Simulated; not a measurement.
# Ce2O2S-type Gd2SeO2: a workflow

**What was measured.** A cell as deposited of trigonal Gd2SeO2 (space group P-3m1), temperature not stated, from the Crystallography Open Database (1960), has a, c = 3.873, 6.854 Å and 17.81 Å³/atom.

The computed numbers are results of HSE06, scalar-relativistic (collinear spin) in a plane-wave PAW code at 420 eV, Γ-centred 6×6×4 mesh, 0.05 eV Gaussian smearing. The datasets are the program's generated set soft_2.

The start was a prototype's sites filled with these elements; the Crystallography Open Database holds the compound in this structure.

Starting cell, 1 % over the database's volume:

```
Gd O Se
1.0
     3.93576    0.00000    0.00000
    -1.96788    3.40847    0.00000
     0.00000    0.00000    6.70355
Gd O Se
2 2 1
Direct
  0.33333 0.66667 0.28000
  0.66667 0.33333 0.72000
  0.33333 0.66667 0.63000
  0.66667 0.33333 0.37000
  0.00000 0.00000 0.00000
```

Moments typed, the run going on from the state of an earlier one (μB, in the order of the atoms): 7.0, 7.0, 0.0, 0.0, 0.0.

The steps in volume:

```csv
run,level,k-mesh,kind,V (Å³/atom),P (GPa),E − E(final) (meV/atom),gap on the mesh (eV),largest moment (μB)
1,PBE+U,6×6×4,fixed cell,17.99,1.4,–,2.51,6.87
2,PBE+U,6×6×4,"shape and atoms relaxed, volume fixed",17.99,2.5,–,1.97,6.86
3,PBE+U,6×6×4,"shape and atoms relaxed, volume fixed",18.28,0.6,–,1.94,6.87
4,PBE+U,6×6×4,"shape and atoms relaxed, volume fixed",18.39,0.0,–,1.93,6.87
5,HSE06,6×6×4,fixed cell,18.39,-2.4,2.8,2.92,6.89
6,HSE06,6×6×4,fixed cell,18.10,-0.5,0.1,2.90,6.88
7,HSE06,6×6×4,fixed cell,18.02,0.0,0.0,2.89,6.88
```

The volume is at zero pressure for this level.

The final structure (symmetry read at 0.01 Å). Symmetry: P-3m1, No. 164, trigonal system. Conventional cell: a = 3.889 Å, b = 3.889 Å, c = 6.880 Å, α = 90.00°, β = 90.00°, γ = 120.00°. Gd (site symmetry 3m) has 4 O at 2.31 to 2.32 Å as nearest neighbours. Around O (site symmetry 3m) lie 4 Gd at 2.31 to 2.32 Å. Se (site symmetry -3m) is surrounded by 6 Gd at 3.00 Å and 6 O at 3.42 Å. (Neighbours are counted to 15 % beyond the shortest distance.)

```tsv
atom	site	symmetry	x	y	z
Gd	2d	3m.	0.3333	0.6667	0.2896
O	2d	3m.	0.3333	0.6667	0.6257
Se	1a	-3m.	0.0000	0.0000	0.0000
```

The PBE+U rows use U_eff = 6 eV on Gd 4f.

At the final geometry the gap, band path included, is 2.89 eV and the site spin moments are Gd 6.88 μB. The equation of state gives B0 = 120 GPa and B0′ = 4.0. The runs in the table took roughly 21 core-minutes.

**Reading the result.**

Within 0.6 eV of the edges the projected states are 81 % Se 4p at the top of the valence band and 82 % Gd 5d at the bottom of the conduction band. Crossing the gap moves an electron from the anion's filled p shell to the metal's empty orbitals, as in ionic insulators.

Hund's first rule gives Gd³⁺ with 7 f electrons 7 unpaired spins, a spin moment of 7 μB; the run has 6.88 μB on Gd (atomic spheres) and 7.06 f electrons on orthogonalised orbitals. The moment is close to the ion's, so in this run the shell is localised and nearly fully polarised.

**Comparison.** The computed cell (3.889, 6.880 Å, 18.02 Å³/atom) differs from the database's by +1.2 % in volume, about +0.4 % in length. The static lattice lacks zero-point motion and thermal expansion, roughly 0.6 to 1.4 % in volume at 300 K (room temperature assumed) by Grüneisen's rule, γ·3k_BT/(B0·V0) with γ of 1 to 2.5, so this level's own overestimate is larger than the figure, nearer 1.8 to 2.6 %.

Under the hybrid only the volume was relaxed: the cell's shape and the atoms' positions come from a cheaper relaxation on a coarse mesh. These numbers lack spin–orbit coupling. The run wasn't fully tested for a lower electronic state. Pressures of hybrids are less tightly converged. Site moments are of spin, integrated over atomic spheres. Only parallel moments were tried, so the real magnetic order may be another.
